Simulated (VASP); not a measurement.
Set up this calculation in VASP 6.6.1, as the native input.

- Task: electric field gradients
- Functional: PBE
- Potentials or basis: VASP PAW PBE potentials, release 64 (B, Ru_pv)
- Cutoff: 520 eV
- k mesh: 10 × 6 × 7
- Occupations: fermi-dirac, width 0.03 eV
- Spin: no spin polarisation
- Dipole correction: no
- Further INCAR settings: ALGO = Fast; EDIFF = 1e-08; NBANDS = 29

The structure of B2Ru lies in POSCAR:

```
B2Ru
1.0
    2.8650000000      0.0000000000      0.0000000000
    0.0000000000      4.6450000000      0.0000000000
    0.0000000000      0.0000000000      4.0450000000
B Ru
4 2
Direct
    0.0000000000      0.8090000000      0.3610000000
    0.0000000000      0.1910000000      0.3610000000
    0.5000000000      0.3090000000      0.6390000000
    0.5000000000      0.6910000000      0.6390000000
    0.0000000000      0.0000000000      0.8492000000
    0.5000000000      0.5000000000      0.1508000000
```

The input as run:

INCAR

```
SYSTEM = B2Ru
PREC     = Accurate       ! precision mode
ENCUT    = 520            ! plane-wave cutoff, eV
EDIFF    = 1E-8           ! SCF threshold, eV
ISMEAR   = -1             ! smearing method
SIGMA    = 0.03           ! smearing width, eV
LREAL    = .False.        ! projectors in reciprocal space
LASPH    = .True.         ! aspherical terms in the spheres
NELM     = 100            ! most SCF steps
ALGO     = Fast           ! electronic algorithm
ISIF     = 2              ! what is computed and relaxed
LWAVE    = .False.        ! write WAVECAR
LCHARG   = .False.        ! write CHGCAR
GGA      = PE             ! functional
LEFG     = .True.       
NBANDS   = 29             ! bands
```

KPOINTS

```
regular mesh
0
Gamma
  10 6 7
  0 0 0
```

Potentials or basis: VASP PAW PBE potentials, release 64 (B, Ru_pv).

The run is started by

```bash
$ cat potpaw_PBE.64/B/POTCAR potpaw_PBE.64/Ru_pv/POTCAR > POTCAR
$ mpirun -np 1 vasp_std > vasp.out
```

Results of the run:

| Item | Value |
| --- | --- |
| Pressure | 1.9 GPa |
| Largest force | 0.441 eV/Å |
| Band gap on the k mesh | none (metal or under the smearing width) |

Run time: 2.1 min on 1 thread of AMD EPYC 9R45 (Zen 5), with other jobs on the host, peak memory 0.22 GiB.
